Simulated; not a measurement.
**SnSb: levels with and without spin–orbit coupling**

```
Sn Sb
1.0
     0.00000    3.06500    3.06500
     3.06500    0.00000    3.06500
     3.06500    3.06500    0.00000
Sn Sb
1 1
Direct
  0.00000 0.00000 0.00000
  0.50000 0.50000 0.50000
```

Atom numbers follow the list: Sn1, Sb2.

The cell is COD entry 9008724, as deposited and not checked against the literature; nothing was relaxed.

All numbers are computed: DFT, PBE, all-electron LAPW, scalar-relativistic; DFT, PBE, all-electron LAPW, Dirac equation with spin-orbit coupling.

Numerical set-up: a Γ-centred 10×10×10 k mesh, Fermi–Dirac smearing of 0.05 eV, basis error target 1 meV/atom, no spin polarisation.

Levels between -8 and 1 eV, each run counted from its own valence-band top where it has a gap, else its Fermi level. Scalar levels are listed once for both spins; with the coupling every spinor state is counted. Levels near the edges of the range can cross them.

At Γ (0.000, 0.000, 0.000) the scalar-relativistic levels are -2.38, -0.77 (×3). What are they with spin–orbit coupling?

-2.36 (×2), -1.28 (×2), -0.52 (×4).

At X (0.500, 0.000, 0.500) the scalar-relativistic levels are -5.50, -5.11, -2.87 (×2). What are they with spin–orbit coupling?

-5.49 (×2), -5.13 (×2), -3.08 (×2), -2.68 (×2).

At K (0.375, 0.375, 0.750) the scalar-relativistic levels are -6.97, -4.65, -2.28, -1.65. What are they with spin–orbit coupling?

-6.97 (×2), -4.66 (×2), -2.33 (×2), -1.61 (×2).

Cost: of two timed runs behind this (inputs of 2 atoms), the shorter took 20 s of wall time and the longer 2.7 min, on one thread (processor not recorded). The program was a development build.
